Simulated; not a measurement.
**Run on AlFe3 (Fm-3m) — parallel moments**

The calculation used DFT, PBE, all-electron LAPW, scalar-relativistic.

Command: `dft run input.yaml --threads 2 --pin off --max-ram 6144MiB --backend cpu --events-out ev --progress --plain --runs-dir out`

```yaml
crystal:
  lattice:
    - [0.0, 2.8871421494, 2.8871421494]
    - [2.8871421494, 0.0, 2.8871421494]
    - [2.8871421494, 2.8871421494, 0.0]
  atoms:
    - { symbol: Al, position: [0.0, 0.0, 0.0] }
    - { symbol: Fe, position: [0.5, 0.5, 0.5], spin: 3.0 }
    - { symbol: Fe, position: [0.25, 0.25, 0.25], spin: 3.0 }
    - { symbol: Fe, position: [0.75, 0.75, 0.75], spin: 3.0 }
magnetization:
  spin_polarized: true
kpoints:
  mp_grid: { grid: [9, 9, 9] }
scf:
  occupations: { method: fermi_dirac, width: 0.05 }
  lower_state_search: "off"
hamiltonian:
  xc: pbe
  pseudopotentials: { kind: all_electron, lapw: { basis_error: 0.001 } }
output:
  forces: true
  stress: true
  eigenvalues: true
  populations: true
```

The program prints:

```
Al: projections on atomic orbitals take those of the free atom 1s2 2s2 2p6 3s2 3p1, of charge +0.00 (hamiltonian.pseudopotentials.projection_atoms)
Fe: projections on atomic orbitals take those of the free atom 1s2 2s2 2p6 3s2 3p6 3d6 4s2, of charge +0.00 (hamiltonian.pseudopotentials.projection_atoms)
LAPW: plane waves up to 8.909 Å⁻¹, error target 1.0e-3 eV per atom; small_component_spin mean_spin; Al in spheres of 1.250 Å, 11 of its electrons in bands, Dirac shells []; Fe in spheres of 1.250 Å, 16 of its electrons in bands, Dirac shells [] (how accurate: hamiltonian.pseudopotentials.lapw.basis_error, Limitations)
Engine: dft
Pseudopotentials: kind: all_electron
Pseudopotential: Al, LAPW, valence charge 11, lapw/all_electron/scalar/gaussian/Al, Koelling and Harmon's equation, gaussian nucleus
Pseudopotential: Fe, LAPW, valence charge 16, lapw/all_electron/scalar/gaussian/Fe, Koelling and Harmon's equation, gaussian nucleus
Functional definition: PBE
  parameter kappa = 0.804
  parameter beta = 0.06672455060314922
  exchange = pbe_x(kappa = kappa, mu = beta*pi^2/3)
  correlation = pbe_c(beta = beta)
Crystal: 4 atoms, lattice volume = 48.132 Å³
Basis set: ecut = 302.3927256260756 eV, 561 PW (Γ), exchange–correlation at level 2
Bands: 41, of which v1, the nominal top of the filled ones, is band 30 counted from 1 (29 counted from 0)
Symmetry: 48 space group operations
Space group: Fm-3m (ITA 225), of the structure as read, at distance tolerance 3.6e-5 Å
Magnetic group: BNS 225.116 (UNI 1618), of the structure as read, at distance tolerance 3.6e-5 Å
k-points: 35 of 729
Non-local potential: Al, projectors of the file, none
Non-local potential: Fe, projectors of the file, none
Initial density: superposition of atomic densities (chi_scale 0.1, normalization cell)
Starting moments: Σ|m| = 9 μB on 3 of 4 sites
Initial wavefunctions: plane waves of lowest kinetic energy (no species holds an atomic orbital)
Functional: x = pbe(κ = 0.804, μ = 0.2195149727645171), c = pbe(β = 0.06672455060314922)
iter 1 solved again at ethr=4.48e-4 eV; its pass at ethr=1.00e-1 eV (dr2=2.64e-1 eV) is discarded
SCF iter   1: F=—  HF=-110510.335255 eV  |F-HF|=—  |Δ(HF+E_count)|=         —  Δρ=2.72e-2 (↑2.39e-2 ↓2.72e-2)  dr2=2.64e-1  dr2_m=2.49e-1  M=6.905 μB ∫|m|=7.335 μB  β_m=0.30  ethr=4.48e-4  ⟨swp⟩=2.6  Hψ=18912  notcnv=0
preconditioner: auto → Kerker (q_TF=auto, 2.822 Å⁻¹)  [metal: Δε(μ)=0.015 eV  Ē_g=8.112 eV  σ=0.050 eV  W_gap=0.08  n_scr=14 (ndim 8)  ℏωp=27.8 eV  f_vac=0.000  D(μ)=4.56/eV (n_scr^D=58)]
spin=Collinear: Kerker preconditioning applied to the charge; magnetization (m = ρ↑ − ρ↓) channel mixes plain (no charge-response kernel on spin).
SCF iter   2: F=—  HF=-110510.442114 eV  |F-HF|=—  |Δ(HF+E_count)|=   1.07e-1  Δρ=2.12e-2 (↑1.75e-2 ↓2.12e-2)  dr2=2.91e-1  dr2_m=1.34e-1  M=6.831 μB ∫|m|=7.306 μB  β_m=0.30  ethr=4.47e-4  ⟨swp⟩=2.0  Hψ=8420  notcnv=0
SCF iter   3: F=—  HF=-110510.532387 eV  |F-HF|=—  |Δ(HF+E_count)|=   9.03e-2  Δρ=2.14e-2 (↑1.50e-2 ↓2.14e-2)  dr2=2.69e-1  dr2_m=1.10e-1  M=6.598 μB ∫|m|=7.151 μB  β_m=0.30  ethr=4.47e-4  ⟨swp⟩=2.0  Hψ=8468  notcnv=0
SCF iter   4: F=—  HF=-110510.529267 eV  |F-HF|=—  |Δ(HF+E_count)|=   3.12e-3  Δρ=1.21e-2 (↑1.09e-2 ↓1.21e-2)  dr2=1.16e-1  dr2_m=4.44e-2  M=6.640 μB ∫|m|=7.192 μB  β_m=0.30  ethr=4.47e-4  ⟨swp⟩=2.0  Hψ=8512  notcnv=0
SCF iter   5: F=—  HF=-110510.531523 eV  |F-HF|=—  |Δ(HF+E_count)|=   2.26e-3  Δρ=9.82e-3 (↑8.52e-3 ↓9.82e-3)  dr2=1.99e-2  dr2_m=3.48e-2  M=6.504 μB ∫|m|=7.108 μB  β_m=0.30  ethr=1.96e-4  ⟨swp⟩=2.0  Hψ=7988  notcnv=0
iter 6 solved again at ethr=2.96e-6 eV; its pass at ethr=3.38e-5 eV (dr2=1.75e-3 eV) is discarded
SCF iter   6: F=—  HF=-110510.550268 eV  |F-HF|=—  |Δ(HF+E_count)|=   1.87e-2  Δρ=7.41e-3 (↑6.94e-3 ↓7.41e-3)  dr2=1.74e-3  dr2_m=2.25e-2  M=6.437 μB ∫|m|=7.063 μB  β_m=0.30  ethr=2.96e-6  ⟨swp⟩=2.0  Hψ=13574  notcnv=0
SCF iter   7: F=—  HF=-110510.564370 eV  |F-HF|=—  |Δ(HF+E_count)|=   1.41e-2  Δρ=6.11e-3 (↑5.71e-3 ↓6.11e-3)  dr2=8.00e-4  dr2_m=1.53e-2  M=6.375 μB ∫|m|=7.018 μB  β_m=0.30  ethr=2.95e-6  ⟨swp⟩=2.0  Hψ=7832  notcnv=0
[...]
the basis was enlarged: its passes take 2.1 MiB over the memory plan, 2 of 2 planned eigensolver slots
[...]
spin-set hold released at iteration 10 (site moments contracting): the magnetisation degrees of freedom join the quasi-Newton model from the next iteration; the mixer history was flushed
SCF iter  11: F=—  HF=-110510.589762 eV  |F-HF|=—  |Δ(HF+E_count)|=   2.96e-3  Δρ=2.80e-3 (↑2.80e-3 ↓2.70e-3)  dr2=6.70e-5  dr2_m=3.32e-3  M=6.223 μB ∫|m|=6.893 μB  β_m=0.51  ethr=1.83e-7  ⟨swp⟩=2.4  Hψ=7876  notcnv=0
SCF iter  12: F=—  HF=-110510.667891 eV  |F-HF|=—  |Δ(HF+E_count)|=   7.81e-2  Δρ=1.47e-2 (↑6.41e-3 ↓1.47e-2)  dr2=3.48e-1  dr2_m=1.15e-2  M=5.992 μB ∫|m|=6.694 μB  β_m=0.14  ethr=1.13e-7  ⟨swp⟩=3.4  Hψ=9427  notcnv=0  recentre
SCF iter  13: F=—  HF=-110510.594476 eV  |F-HF|=—  |Δ(HF+E_count)|=   7.34e-2  Δρ=1.56e-3 (↑1.56e-3 ↓1.51e-3)  dr2=2.68e-5  dr2_m=1.03e-3  M=6.156 μB ∫|m|=6.829 μB  β_m=0.68  ethr=1.13e-7  ⟨swp⟩=3.3  Hψ=9298  notcnv=0
SCF iter  14: F=—  HF=-110510.596869 eV  |F-HF|=—  |Δ(HF+E_count)|=   2.39e-3  Δρ=1.20e-3 (↑4.34e-4 ↓1.20e-3)  dr2=1.82e-3  dr2_m=1.27e-4  M=6.057 μB ∫|m|=6.725 μB  β_m=0.84  ethr=4.54e-8  ⟨swp⟩=3.0  Hψ=8815  notcnv=0
SCF iter  15: F=—  HF=-110510.596813 eV  |F-HF|=—  |Δ(HF+E_count)|=   5.57e-5  Δρ=2.92e-4 (↑2.92e-4 ↓1.94e-4)  dr2=3.27e-5  dr2_m=2.13e-5  M=6.079 μB ∫|m|=6.737 μB  β_m=0.72  ethr=4.54e-8  ⟨swp⟩=3.0  Hψ=8816  notcnv=0
SCF iter  16: F=—  HF=-110510.596876 eV  |F-HF|=—  |Δ(HF+E_count)|=   6.30e-5  Δρ=1.80e-4 (↑1.44e-4 ↓1.80e-4)  dr2=5.39e-5  dr2_m=1.69e-6  M=6.073 μB ∫|m|=6.732 μB  β_m=0.49  ethr=4.54e-8  ⟨swp⟩=3.0  Hψ=8668  notcnv=0
SCF iter  17: F=—  HF=-110510.596779 eV  |F-HF|=—  |Δ(HF+E_count)|=   9.69e-5  Δρ=6.60e-5 (↑5.49e-5 ↓6.60e-5)  dr2=1.16e-5  dr2_m=1.11e-7  M=6.070 μB ∫|m|=6.729 μB  β_m=0.54  ethr=4.54e-8  ⟨swp⟩=2.1  Hψ=7844  notcnv=0
SCF iter  18: F=—  HF=-110510.596776 eV  |F-HF|=—  |Δ(HF+E_count)|=   3.46e-6  Δρ=1.20e-5 (↑1.12e-5 ↓1.20e-5)  dr2=8.82e-8  dr2_m=3.72e-8  M=6.071 μB ∫|m|=6.730 μB  β_m=0.77  ethr=1.97e-8  ⟨swp⟩=2.0  Hψ=7834  notcnv=0
SCF iter  19: F=—  HF=-110510.596776 eV  |F-HF|=—  |Δ(HF+E_count)|=   8.99e-8  Δρ=1.17e-5 (↑6.21e-6 ↓1.17e-5)  dr2=1.81e-7  dr2_m=1.03e-8  M=6.071 μB ∫|m|=6.729 μB  β_m=0.88  ethr=1.50e-10  ⟨swp⟩=2.1  Hψ=7841  notcnv=0
SCF iter  20: F=—  HF=-110510.596776 eV  |F-HF|=—  |Δ(HF+E_count)|=   4.23e-8  Δρ=9.75e-6 (↑4.18e-6 ↓9.75e-6)  dr2=1.50e-7  dr2_m=6.25e-9  M=6.071 μB ∫|m|=6.729 μB  β_m=0.67  ethr=1.50e-10  ⟨swp⟩=2.0  Hψ=7834  notcnv=0
SCF iter  21: F=-110510.596776 eV  HF=-110510.596776 eV  |F-HF|=7.63e-8  |Δ(HF+E_count)|=   2.19e-8  Δρ=3.86e-6 (↑1.80e-6 ↓3.86e-6)  dr2=2.54e-8  dr2_m=8.78e-10  M=6.071 μB ∫|m|=6.729 μB  ethr=1.50e-10  ⟨swp⟩=2.0  Hψ=7834  notcnv=0
SCF 1 converged in 21 iterations: F = -110510.596776 eV  dr2 = 2.54e-8
SCF converged after 21 iterations
Magnetization: 6.0708 μB (32.5354 up, 26.4646 down)
Absolute magnetization: 6.7292 μB (∫|ρ↑−ρ↓|)
Spin contamination: 0.1441 ħ² per cell (⟨S²⟩ above its minimum at these occupations)
Per-site moments (μB) at R_I (Å): [(-0.11406720105082613, 1.2501692042296286), (2.426910920089771, 1.2501692042296286), (1.9784937676828953, 1.2501692042296286), (1.9784937676828953, 1.2501692042296286)]
Free energy (F): -110510.596776 eV
Harris-Foulkes:  -110510.596776 eV  (|F-HF|=7.63e-8)
Internal energy: -110510.570448 eV  (E = F + TS)
E sigma→0 (E₀):  -110510.583612 eV
Entropy (-TS):   -0.026327 eV (-6.582 meV/atom)
Fermi energy:    16.464352 eV
--- Per-component energies (eV) ---
  E_band       = -1151.693516
  E_kinetic    = 111952.056013
  E_xc         = -5076.539165
  E_electrostatic = -217386.087297  (all electrons and nuclei)
  E_smearing   = -0.026327  (= −TS)
  E_closure    = 0.000000  (closes the sum)
  E_atoms      = -110478.796768  (free atoms, spherical and without spin; not in F)
  Σ components = -110510.596776   (vs F -110510.596776, Δ=0.00e0)
  Basis errors (estimates in eV, not in F): energy 2.2e-4 per atom: plane waves 1.8e-4 (9.3e-5 summed), levels above the bands 5.9e-78, relativity 4.4e-9, radial functions 4.7e-5, core shells 3.6e-9; eigenvalues (radial functions only) 8.0e-7; not estimated: angular momenta, meshes, grids; target (lapw.basis_error) 1.0e-3; muffin-tin radii Al 1.250 Å, Fe 1.250 Å
--- Forces (eV/Å), atoms counted from 1 ---
  atom   1  Al    -0.00000000     0.00000000     0.00000000
  atom   2  Fe     0.00000000    -0.00000000     0.00000000
  atom   3  Fe     0.00000000    -0.00000000     0.00000000
  atom   4  Fe     0.00000000     0.00000000     0.00000000
  max |Σ_I F_I| component: 3.47e-18 eV/Å
--- Stress (GPa, compression-positive) ---
       -2.890268      -0.000000      -0.000000
       -0.000000      -2.890268      -0.000000
       -0.000000      -0.000000      -2.890268
  P = ⅓ Tr σ = -2.8903 GPa (-28.903 kbar)
--- Band table (eV; the first three rows and the last of 70) ---
  k-point 0 ↑: bands = ["-85.7401", "-71.6977", "-71.2934", "-71.2849", "-47.1976", "-47.1976", "-47.1976", "-37.7585", "-37.7585", "-37.7585", "-37.3759", "-37.3759", "-37.3759", "-37.3143", "-37.3143", "-37.3143", "6.9412", "12.4048", "12.4048", "12.8643", "12.8643", "12.8643", "13.7249", "13.7249", "13.7249", "15.3216", "15.3216", "15.5210", "15.5210", "15.5210", "15.8513", "15.8513", "21.9916" …
  k-point 1 ↑: bands = ["-85.7401", "-71.6974", "-71.2934", "-71.2853", "-47.1976", "-47.1976", "-47.1976", "-37.7595", "-37.7595", "-37.7586", "-37.3738", "-37.3738", "-37.3715", "-37.3190", "-37.3154", "-37.3154", "7.1165", "12.3888", "12.3888", "12.7726", "12.9825", "12.9825", "13.7135", "13.7135", "13.7182", "15.2978", "15.2978", "15.3602", "15.4182", "15.4182", "15.8799", "15.8799", "20.2737" …
  k-point 2 ↑: bands = ["-85.7401", "-71.6966", "-71.2931", "-71.2863", "-47.1976", "-47.1976", "-47.1976", "-37.7621", "-37.7621", "-37.7584", "-37.3682", "-37.3682", "-37.3606", "-37.3308", "-37.3185", "-37.3185", "7.6303", "12.4028", "12.4028", "12.5115", "13.2255", "13.2255", "13.5663", "13.7089", "13.7089", "15.0672", "15.1057", "15.1057", "15.3357", "15.3357", "15.8857", "15.8857", "18.4306" …
  k-point 34 ↓: bands = ["-85.7649", "-69.0005", "-68.9992", "-68.8406", "-47.2282", "-47.2281", "-47.2281", "-35.2215", "-35.1757", "-35.1622", "-35.1468", "-35.0917", "-35.0905", "-34.9219", "-34.9104", "-34.8917", "10.5677", "11.9643", "12.4262", "13.1319", "14.7265", "15.1774", "15.2086", "15.3981", "15.9778", "16.0780", "16.1720", "16.7905", "17.6379", "17.6721", "17.8993", "17.9813", "18.234 …
--- Löwdin populations: 4 sites ---
  site symbol       q [e]    m [muB]
     0     Al     13.9070    -0.3189
     1     Fe     25.4985     2.4761
     2     Fe     25.5384     2.0300
     3     Fe     25.5384     2.0300
  spilling = 0.005690 (of n_electrons = 91.000000)
```

populations.tsv:

```
# site	symbol	l	j	q_up	q_dn
# orbitals = lowdin
# n_electrons = 91.000000
# spilling = 0.005690
# projection_atom_Al: 1s2 2s2 2p6 3s2 3p1
# projection_atom_Fe: 1s2 2s2 2p6 3s2 3p6 3d6 4s2
0	Al	0_1S	-	0.999946	0.999946
0	Al	0_2S	-	0.995092	0.995000
0	Al	0_3S	-	0.569353	0.602337
0	Al	1_2P	-	2.998138	2.998048
0	Al	1_3P	-	1.231488	1.517636
1	Fe	0_1S	-	0.999989	0.999990
1	Fe	0_2S	-	0.999439	0.999467
1	Fe	0_3S	-	0.986402	0.987293
1	Fe	0_4S	-	0.358425	0.388068
1	Fe	1_2P	-	2.999995	2.999995
1	Fe	1_3P	-	2.998256	2.998387
1	Fe	2_3D	-	4.644804	2.137983
2	Fe	0_1S	-	0.999984	0.999985
2	Fe	0_2S	-	0.999150	0.999190
2	Fe	0_3S	-	0.980261	0.981383
2	Fe	0_4S	-	0.307979	0.321878
2	Fe	1_2P	-	2.999992	2.999993
2	Fe	1_3P	-	2.997043	2.997455
2	Fe	2_3D	-	4.499772	2.454326
3	Fe	0_1S	-	0.999984	0.999985
3	Fe	0_2S	-	0.999150	0.999190
3	Fe	0_3S	-	0.980261	0.981383
3	Fe	0_4S	-	0.307979	0.321878
3	Fe	1_2P	-	2.999992	2.999993
3	Fe	1_3P	-	2.997043	2.997455
3	Fe	2_3D	-	4.499772	2.454326
```

Site moments (μB): Al1 -0.11, Fe2 2.43, Fe3 1.98, Fe4 1.98. Cell moment 6.07 μB.

The magnetic group in the log treats spin as a scalar label, without spin–orbit coupling.

The runs typed with the search for lower states off end where their start leads. None of this fixes the real material's magnetic order: only patterns that fit the cell were computed, at zero temperature, with a functional that can overstate moments.

It took 46 s on 2 threads of AMD EPYC 7R43 64-Core Processor (Zen 3), with other jobs on the host, peak memory 0.71 GiB.
